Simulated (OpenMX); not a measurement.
Runs of OpenMX 3.8.5 on TiRh. It takes space group P4/mmm (No. 123, tetragonal). The conventional cell has a = 3.066 Å, b = 3.066 Å, c = 3.437 Å, α = 90.00°, β = 90.00°, γ = 90.00°. Around Rh (site symmetry 4/mmm) lie 8 Ti at 2.77 Å and 4 Rh at 3.07 Å. Ti (site symmetry 4/mmm) is surrounded by 8 Rh at 2.77 Å and 4 Ti at 3.07 Å. 

| cell | gap on the mesh (eV) | pressure (GPa) |
| --- | --- | --- |
| P4/mmm, 16.15 Å³/atom | none | (b) |
| P4/mmm, 15.55 Å³/atom | none | -5.1 |
| P4/mmm, 13.76 Å³/atom | none | 23.1 |
| P4/mmm, 14.36 Å³/atom | none | (a) |
| P4/mmm, 13.16 Å³/atom | none | 37.3 |

Alike in all rows: task single point; level PBE; potentials or basis OpenMX 2013 PBE set, Rh7.0-s3p2d2, Ti7.0-s3p2d2, grid cutoff 400 Ry; no spin polarisation; k mesh 7 × 7 × 7; smearing fermi-dirac 0.05 eV.

Task: Estimate the missing entries.

Result: (a) 11.6; (b) -11.1.

Caveats: the basis of atomic orbitals isn't converged, which shifts pressures, moduli and gaps.

A k mesh can miss the band edges, and the runs leave out spin-orbit coupling on Rh.

A gap of «none» marks a metal or a gap under the smearing width.

Timing: 5 timed runs behind this (PBE single point; inputs of 2 atoms) took 99 s to 2.1 min of wall time each (median 2 min), on one thread of Arm Neoverse V1. Launch command: `openmx TiRh.dat -nt 1 > TiRh.std`. The hosts were shared with other jobs, which can slow a run.
